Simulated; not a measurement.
**TiO2: the effect of functional**

Crystal: TiO2.

```
CELL_PARAMETERS angstrom
1.50725 0.87021 7.02778
-1.50725 0.87021 7.02778
0.00000 -1.74042 7.02778
ATOMIC_POSITIONS crystal
Ti 0.00000 0.00000 0.00000
O 0.37953 0.37953 0.37953
O 0.62047 0.62047 0.62047
```

Measurements of this composition are mostly on another form, of space group No. 141.

The cell isn't the ideal one: volume scaled by 1.02.

Alike in all runs:

- Program: an electronic-structure code
- Task: single point
- Potentials or basis: all-electron LAPW, scalar-relativistic
- Basis error allowed: 0.002 eV/atom
- k mesh: 10 × 10 × 10
- Occupations: fermi-dirac, width 0.05 eV
- Spin: no spin polarisation

| functional | cutoff | gap on the mesh (eV) | pressure (GPa) | largest force (eV/Å) |
| --- | --- | --- | --- | --- |
| LDA | 359 eV (chosen from the basis error) | ? | ? | ? |
| PBEsol | 360 eV (chosen from the basis error) | 2.61 | -6.5 | 0.70 |
| r2SCAN | 360 eV (chosen from the basis error) | 2.99 | -5.8 | 0.72 |

**Question.** What does the run with functional LDA give?

**Answer.** gap on the mesh 2.56 eV; pressure -9.6 GPa; largest force 1.08 eV/Å.

Caveats: forces of over 1 eV/Å show positions far from the minimum, so gaps and moduli don't describe the material at rest (some runs).

A k mesh can miss the band edges.

Wall-clock times with 3 atoms in the input: r2SCAN single point, 52 s; PBEsol single point, 63 s; LDA single point, 76 s. They ran on 2 threads of Intel Xeon at 2.5 GHz (Skylake/Cascade Lake). The times give a sense of scale, and aren't a controlled comparison. The hosts were shared, so the times are rough. The program was a development build.
